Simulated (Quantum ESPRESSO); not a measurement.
A run of Quantum ESPRESSO 7.5:

pw.in

```
&CONTROL
  calculation = 'scf'
  prefix = 'pwscf'
  outdir = './tmp'
  pseudo_dir = './pseudo'
  tprnfor = .true.
  tstress = .true.
  disk_io = 'nowf'
/
&SYSTEM
  ibrav = 0
  nat = 2
  ntyp = 2
  ecutwfc = 60
  ecutrho = 440
  nbnd = 31
  occupations = 'smearing'
  smearing = 'fd'
  degauss = 0.00367493
  nspin = 2
  starting_magnetization(1) = 0.2619
  starting_magnetization(2) = 0
/
&ELECTRONS
  conv_thr = 4d-10
  electron_maxstep = 120
  mixing_beta = 0.3
/
ATOMIC_SPECIES
Ho   164.9303 Ho.paw.z_21.atompaw.wentzcovitch.v1.2.upf
Ag   107.8682 Ag_ONCV_PBE-1.0.oncvpsp.upf
CELL_PARAMETERS angstrom
   3.6000000000    0.0000000000    0.0000000000
   0.0000000000    3.6000000000    0.0000000000
   0.0000000000    0.0000000000    3.6000000000
ATOMIC_POSITIONS crystal
Ho     0.5000000000    0.5000000000    0.5000000000
Ag     0.0000000000    0.0000000000    0.0000000000
K_POINTS automatic
7 7 7 0 0 0
```

Potentials or basis: SSSP 1.3 efficiency PBE.

Command:

```console
$ OMP_NUM_THREADS=1 pw.x -in pw.in > pw.out
```

Hardware: 1 thread of Arm Neoverse N1, with other jobs on the host.

Task: How long does it take, and how much memory?

Result: It took 4.2 min on 1 thread of Arm Neoverse N1 (shared host), peak memory 0.55 GiB. Counts: scf iterations 17, k pools 1, bands 31, k points 20, g dense 49029.
